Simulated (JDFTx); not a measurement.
Crystal: SiF4.

```
Si F
1.0
    -2.67526    2.67036    2.71876
     2.70237   -2.65545    2.73097
     2.67801    2.65820   -2.70385
Si F
1 4
Direct
  0.01900 0.00634 0.97946
  0.32750 0.34149 0.32796
  0.64654 0.99518 0.99543
  0.99511 0.94608 0.63028
  0.01185 0.71091 0.06687
```

Program: JDFTx 1.7.0 (patched build). Alike in all runs: task single point; potentials or basis SG15-PBE-1.2 with smoothed tails; no spin polarisation; cell as given; k mesh 3 × 3 × 3; cutoff (eV) 1361; smearing fermi-dirac 0.05 eV; the mesh is coarse, so values aren't converged.

Problem. Order these runs on this cell by their band gap on the k mesh, lowest first.
A. level PBEsol
B. level BLYP
C. level LDA

Solution. C (6.49 eV), A (6.76 eV), B (6.94 eV).

Caveats: all runs use coarse meshes; the cores of the potentials overlap; an odd mesh through Γ misses points on the zone boundary, where band edges often lie.

Wall times with 5 atoms in the input: BLYP single point, 4.9 min; PBEsol single point, 5.3 min; LDA single point, 5.6 min. They ran on one thread of Intel Xeon Platinum 8259CL (Skylake/Cascade Lake). Each time covers all that its run computed. The hosts were shared with other jobs.
